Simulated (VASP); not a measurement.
CuPt:

```xyz
2
Lattice="1.3623 0.7865 4.2445 -1.3623 0.7865 4.2445 0.0000 -1.5730 4.2445" Properties=species:S:1:pos:R:3 pbc="T T T"
Pt    0.0000    0.0000    6.3667
Cu    0.0000    0.0000    0.0000
```

The cell comes from a database or a generator and needn't be the stable form of this composition.

- Program: VASP 6.6.1
- Task: single point
- Functional: PBE
- Potentials or basis: VASP PAW PBE potentials, release 64 (Pt, Cu)
- Cutoff: 520 eV
- k mesh: 11 × 11 × 11
- Occupations: fermi-dirac, width 0.05 eV
- Spin: no spin polarisation

On this cell: pressure 5.5 GPa; largest force under 0.003 eV/Å; band gap on the k mesh none (metal or under the smearing width).

The same run follows on a disturbed copy (atoms moved at random, drawn with an rms of 0.05 Å):

```
CELL_PARAMETERS angstrom
1.36230 0.78652 4.24445
-1.36230 0.78652 4.24445
0.00000 -1.57305 4.24445
ATOMIC_POSITIONS crystal
Pt 0.50287 0.50280 0.48886
Cu 0.99536 0.98498 0.01210
```

Problem. What changes?

Solution. The energy (extrapolated to zero smearing) moves by +2.2 meV/atom; pressure 5.6 GPa; largest force 0.168 eV/Å; band gap on the k mesh none (metal or under the smearing width).

Forces in eV/Å, atoms in the order of the input:
```
Pt   0.033 -0.133 -0.097
Cu  -0.033  0.133  0.097
```

Stress tensor (GPa, compression positive):
```
5.35 0.01 0.04
0.01 5.39 0.15
0.04 0.15 6.06
```

Of two timed runs behind this (PBE single point; inputs of 2 atoms), the shorter took 2.5 min of wall time and the longer 9.5 min, on one MPI rank of Intel Xeon Platinum 8488C (Sapphire Rapids). Launch command: `mpirun -np 1 vasp_std > vasp.out`. The hosts were shared, so the times are rough.
